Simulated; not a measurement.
Runs of the program on CaF3. The structure is tetragonal, space group I4/mmm (No. 139). The conventional cell has a = 3.799 Å, b = 3.799 Å, c = 6.445 Å, α = 90.00°, β = 90.00°, γ = 90.00°. Ca (site symmetry 4/mmm) is surrounded by 12 F at 2.49 to 2.69 Å. F (site symmetry 4/mmm) is surrounded by 8 F at 2.49 Å and 4 Ca at 2.69 Å. F (site symmetry -4m2) has 4 Ca at 2.49 Å and 8 F at 2.49 to 2.69 Å as nearest neighbours. The cell comes from a database or a generator and needn't be the stable form of this composition.

```csv
task,level,cell,points for each segment of the path,gap on the mesh (eV),pressure (GPa),relaxed volume (Å³/atom)
relaxation of cell and atoms,HSE06,relaxed,-,none,0.0,11.47
relaxation of cell and atoms,PBE0,relaxed,-,none,0.0,(a)
single point,PBE0,as given,-,none,-1.7,-
band structure,HSE06,as given,4,none,-1.3,-
```

Alike in all rows: potentials or basis built-in PAW; no spin polarisation; k mesh 6 × 6 × 6; cutoff (eV) 420; smearing fermi-dirac 0.05 eV; the mesh is coarse, so values aren't converged.

Question: Fill in the values left out.

Answer: (a) 11.41.

Caveats: all runs use coarse meshes; an odd number of electrons without spin polarisation forces a metal; a magnetic or distorted state may lie lower; the PAW data sets come from PBE, with cores solved anew for the run's functional, which leaves a small shift of forces and pressure; the plane-wave basis is chosen anew once the cell has moved, so the energies of steps on either side of that aren't comparable (some runs); the thresholds are loose for stress (some runs).

A gap of «none» marks a metal or a gap under the smearing width.

Wall time of the runs with 4 atoms in the input: PBE0 single point, 15 s; PBE0 cell relaxation, 54 s; HSE06 band structure, 66 s; HSE06 cell relaxation, 3.9 min. They ran on one NVIDIA H100 GPU, with 2 threads of AMD EPYC 7R13 (Zen 3). Each time covers all that its run computed. The hosts were shared, and the program was a development build.
